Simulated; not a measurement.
# One input on several machines: HSE06, a 4×3×3 supercell of CsBrF6 (R-3), atoms displaced at random by about 0.04 Å along each cell vector

Program: an electronic-structure code. No other job shared the machine, and each run was timed once from launch to exit. Hardware: a node with four NVIDIA GB300 Max-Q cards and 144 Grace (Neoverse V2) cores; a node with four NVIDIA GB200 cards and 144 Grace (Neoverse V2) cores; a node with eight NVIDIA H100 80GB cards and 96 AMD EPYC 7R13 cores; an Intel Xeon 6975P-C node (Granite Rapids, 96 cores, 192 hardware threads, 360 GiB). Times and memory are rounded to two significant figures, and ratios are formed from the unrounded values. A row is a single run, so small differences between rows aren't established. System services beside the runs took up to 5 cores (rounded up). Precision is the program's default, which can work at lower precision in parts of a run. Card memory is the largest of readings taken every 0.4 s, so short peaks can be missed, and it isn't given for runs under about 3 s. It shows what a run took, which needn't be the least that it can run in: the program holds more work at once where threads and free memory allow.

Commands are shown without the flags for output files and display.

The PAW files were made with PBE. For this functional the program regenerates the frozen cores at set-up.

| Quantity | Value |
| --- | --- |
| atoms | 288 |
| valence electrons | 2088 |
| cell volume | 5080 Å³ |
| cutoff (chosen by the program) | 420 eV |
| k mesh | 1×1×1 |
| k points solved | 1 |
| symmetry operations used (translations within a supercell counted) | 1 |
| plane waves at Γ | 99269 |
| dense FFT grid | 144×108×108 |
| bands at the start | 1332 |
| spin | none |
| first density | atoms corrected by the program's trained network |

The input file:

```yaml
accuracy: low
crystal:
  lattice:
    - [15.672492, 9.048516, 10.614388]
    - [-11.754369, 6.786387, 7.960791]
    - [0.000000, -13.572774, 7.960791]
  atoms:
    - { symbol: Cs, position: [0.124101, 0.167681, 0.168287] }
    - { symbol: Br, position: [-0.001015, 0.002646, -0.003914] }
    - { symbol: F, position: [0.200716, 0.229413, 0.019707] }
    # ... 284 more atoms, left out here ...
    - { symbol: F, position: [0.826454, 0.975011, 0.728929] }
kpoints:
  mp_grid: { grid: [1, 1, 1] }
hamiltonian:
  xc: hse06
scf:
  occupations: { method: fixed }
output: { eigenvalues: true }
```

The log of this input tells: exchange on 100×75×75 points. «exchange on a×b×c points»: exact exchange forms its pair densities on this grid and not on the dense one, without the augmentation charges, which are treated apart.

```
           machine share                                           command  wall time  SCF clock  outside it  CPU time  SCF iterations  exchange cycles  threads                                       the cards share  host memory (GiB)  fullest card (GiB)                             remarks
               1 × GB300  dft run input.yaml --backend cuda --devices 1       85 s       81 s       4.3 s   3.1 min              23                2       72                                                                      8.2                  70                     band table 23 s
                1 × H100  dft run input.yaml --backend cuda --devices 1       61 s       55 s       5.5 s   2.9 min              23                2       48                                                                      7.2                  69  card 69 of 80 GiB; band table 14 s
                4 × H100  dft run input.yaml --backend cuda --devices 4       53 s       46 s       7.2 s   3.1 min              23                2           exact-exchange builds alone (5.1 s of the SCF clock)                7.0                  49                     band table 15 s
96 threads, Xeon 6975P-C               dft run input.yaml --backend cpu    6.0 min    6.0 min       2.0 s     7.8 h              23                2       96                                                                       48                        band table 52 s; workers unbound
```

The SCF clock is the program's own. It runs from the start of the first SCF loop to the final result and holds forces, stress, later SCFs and response steps. Outside it lie start-up, exit and the set-up ahead of the first loop, which depends on the cell and the method.

SCF iterations are those that the program logged, summed over all steps and exchange cycles of a run; an SCF made in search of a lower state can go uncounted. A hybrid's count includes the PBE SCF that it starts from. Runs at Γ alone can use real arithmetic, which is cheaper than at other k points.

«band table a s»: behind the SCF the program solved its bands further for a band table, asked for or not, which took a s of the SCF clock (told where that is 5 % of it or more). «card a of b GiB» or «host a of b GiB»: the run took three quarters or more of a card's memory (or the program reckoned to fill 85 % of what was free), or 60 % or more of the host memory that it had. The program fits its work to the free memory, so such a run may be limited by memory even where its log doesn't say so. «workers unbound»: the program didn't bind its workers to cores in this run. Rows whose remarks tell of memory aren't like for like with rows without. Of long logs only the start and the end were kept, so a limit that memory set in between can be missed. Where the cards share the exact-exchange builds alone, the log names no other work as shared.

The machines don't compute alike at the default precision: the logs show emulated matrix products on GB200 and GB300, and some doubles held as pairs of floats on GB300.

Among these rows the slowest by wall time (96 threads, Xeon 6975P-C) takes 6.7 times as long as the fastest (4 × H100).

**Question.** How long does the same input take on 1 × GB200 (dft run input.yaml --backend cuda --devices 1)?

**Answer.** 41 s, in 23 SCF iterations, 0.48 times the time on 1 × GB300; peak host memory 7.8 GiB, 70 GiB on the fullest card. It made 2 exchange cycles. Remarks: band table 8.4 s. The gap on the SCF clock between 1 × GB300 and 1 × GB200 (81 s against 38 s) wasn't traced.
